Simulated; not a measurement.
Start of a relaxation, 1 CH2F2 a cell, tilted, over a hollow N-N site (ZrN, Fm-3m (No. 225), (1 0 0) face):

```xyz
29
Lattice="6.4476 0.0000 0.0000 0.0000 6.4476 0.0000 0.0000 0.0000 24.3385" Properties=species:S:1:pos:R:3 pbc="T T T"
Zr    1.6119    1.6119    8.0000
Zr    1.6119    4.8357    8.0000
Zr    4.8357    1.6119    8.0000
Zr    4.8357    4.8357    8.0000
N     3.2238    3.2238    8.0000
N     3.2238    0.0000    8.0000
N     0.0000    3.2238    8.0000
N     0.0000    0.0000    8.0000
Zr    3.2238    3.2238   10.2406
Zr    3.2238    0.0000   10.2406
Zr    0.0000    3.2238   10.2406
Zr    0.0000    0.0000   10.2406
N     4.8357    4.8357   10.2028
N     4.8357    1.6119   10.2028
N     1.6119    4.8357   10.2028
N     1.6119    1.6119   10.2028
Zr    4.8357    4.8357   12.4003
Zr    4.8357    1.6119   12.4003
Zr    1.6119    4.8357   12.4003
Zr    1.6119    1.6119   12.4003
N     0.0000    0.0000   12.5999
N     0.0000    3.2238   12.5999
N     3.2238    0.0000   12.5999
N     3.2238    3.2238   12.5999
F     4.1987    1.8227   16.1793
C     3.2432    2.2744   15.2896
F     3.5513    3.5628   14.8977
H     2.2479    2.2649   15.7795
H     3.2238    1.6119   14.3999
```

Level of theory: DFT PBE+D3(BJ), scalar-relativistic, plane waves, PAW. Cutoff 420 eV; k points 3×3×1 on the computed 29-atom cell (Γ-centred); Gaussian smearing, width 0.10 eV; no spin polarisation. A dipole correction removes the field between periodic images along c.

Atoms 1, 2, 3, 4, 5, 6, 7, 8 (counted from 1) are held. The cell is fixed. Force threshold 0.04 eV/Å.

```csv
step,E − E_final (eV),largest force (eV/Å)
1,0.843,1.699
2,0.507,0.493
3,0.384,0.247
4,0.287,0.164
5,0.237,0.120
6,0.214,0.090
7,0.200,0.074
8,0.191,0.294
9,0.183,0.450
10,0.169,0.431
11,0.150,0.307
12,0.133,0.231
13,0.113,0.281
14,0.090,0.299
15,0.062,0.326
16,0.036,0.187
17,0.017,0.081
18,0.007,0.123
19,0.005,0.138
20,0.002,0.097
21,0.001,0.060
22,0.000,0.029
23,0.000,0.027
```

Question: What is the final structure?

Answer:
```yaml
crystal:
  lattice:
    - [6.44759, 0.00000, 0.00000]
    - [0.00000, 6.44759, 0.00000]
    - [0.00000, 0.00000, 24.33854]
  atoms:
    - { symbol: Zr, position: [0.25000, 0.25000, 0.32870] }
    - { symbol: Zr, position: [0.25000, 0.75000, 0.32870] }
    - { symbol: Zr, position: [0.75000, 0.25000, 0.32870] }
    - { symbol: Zr, position: [0.75000, 0.75000, 0.32870] }
    - { symbol: N, position: [0.50000, 0.50000, 0.32870] }
    - { symbol: N, position: [0.50000, 0.00000, 0.32870] }
    - { symbol: N, position: [0.00000, 0.50000, 0.32870] }
    - { symbol: N, position: [0.00000, 0.00000, 0.32870] }
    - { symbol: Zr, position: [0.50069, 0.49994, 0.42089] }
    - { symbol: Zr, position: [0.50079, 0.99993, 0.42084] }
    - { symbol: Zr, position: [0.99919, 0.49994, 0.42072] }
    - { symbol: Zr, position: [0.99902, 0.99994, 0.42076] }
    - { symbol: N, position: [0.74994, 0.75014, 0.41889] }
    - { symbol: N, position: [0.74994, 0.24971, 0.41885] }
    - { symbol: N, position: [0.24991, 0.74990, 0.41920] }
    - { symbol: N, position: [0.24991, 0.24997, 0.41919] }
    - { symbol: Zr, position: [0.75025, 0.74987, 0.50987] }
    - { symbol: Zr, position: [0.75034, 0.24976, 0.50986] }
    - { symbol: Zr, position: [0.24915, 0.75072, 0.50921] }
    - { symbol: Zr, position: [0.24914, 0.24908, 0.50919] }
    - { symbol: N, position: [0.00002, 0.99981, 0.51777] }
    - { symbol: N, position: [0.00038, 0.49991, 0.51668] }
    - { symbol: N, position: [0.49957, 0.99986, 0.51785] }
    - { symbol: N, position: [0.49957, 0.49985, 0.51764] }
    - { symbol: F, position: [0.74938, 0.32528, 0.62185] }
    - { symbol: C, position: [0.63947, 0.49833, 0.63854] }
    - { symbol: F, position: [0.74758, 0.67295, 0.62209] }
    - { symbol: H, position: [0.63428, 0.49761, 0.68362] }
    - { symbol: H, position: [0.48953, 0.49781, 0.61718] }
```

The end is the local minimum or symmetric point that this start leads to. The slab is only 4.6 Å thick, so the energy isn't converged with thickness.

Cost: 1 run of about 55 core-minutes, on Arm Neoverse V1 (shared hosts).